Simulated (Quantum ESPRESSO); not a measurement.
Here is a Quantum ESPRESSO 7.5 calculation.

The input pw.in:

```
&CONTROL
  calculation = 'vc-relax'
  prefix = 'pwscf'
  outdir = './tmp'
  pseudo_dir = './pseudo'
  tprnfor = .true.
  tstress = .true.
  disk_io = 'low'
  nstep = 40
  forc_conv_thr = 0.0004
  etot_conv_thr = 1d-05
/
&SYSTEM
  ibrav = 0
  A = 3.88352014
  nat = 2
  ntyp = 2
  ecutwfc = 84
  nbnd = 17
  occupations = 'smearing'
  smearing = 'fd'
  degauss = 0.00367493
/
&ELECTRONS
  conv_thr = 4d-10
  electron_maxstep = 120
  mixing_beta = 0.5
/
&IONS
  ion_dynamics = 'bfgs'
/
&CELL
  cell_dynamics = 'bfgs'
  press = 0
  press_conv_thr = 0.3
/
ATOMIC_SPECIES
Bi   208.9804 Bi.upf
O     15.9990 O.upf
CELL_PARAMETERS alat
   0.5149705604    0.2973183917    0.8039944625
  -0.5149705604    0.2973183917    0.8039944625
   0.0000000000   -0.5946367833    0.8039944625
ATOMIC_POSITIONS alat
Bi     0.0000000000    0.0000000000    0.0175399432
O      0.0000000000    0.0000000000    0.6457554884
K_POINTS automatic
8 8 8 0 0 0
```

Potentials or basis: PseudoDojo 0.4.1 SR PBEsol standard.

The run is started by

```console
$ OMP_NUM_THREADS=1 mpirun -n 2 pw.x -nk 2 -in pw.in > pw.out
```

Question: What does it give for the relaxed volume?

Answer: 20.95 Å³/atom.

Question: What does it give for the space group after relaxing (to 0.05 Å)?

Answer: R3m (No. 160).

Question: Estimate the relaxed cell.

Answer: a = 3.840 Å, b = 3.840 Å, c = 3.840 Å, α = 62.08°, β = 62.08°, γ = 62.08°.

Step by step:
```csv
step,energy change (eV),largest force (eV/Å),pressure (GPa),volume (Å³)
1,0.0000,0.0347,-2.63,43.26
2,-0.0076,0.0276,-1.57,42.68
3,-0.0116,0.0129,0.10,41.85
4,-0.0116,0.0118,0.00,41.89
5,-0.0117,0.0090,-0.03,41.91
6,-0.0117,0.0047,-0.04,41.91
7,-0.0117,0.0003,-0.02,41.90
```

Caveat: an odd number of electrons without spin polarisation forces a metal; a magnetic or distorted state may lie lower.

The PBEsol cell relaxation behind this (2 atoms in its input) took 3.1 min on 2 MPI ranks of Arm Neoverse V2. The host was shared with other jobs.
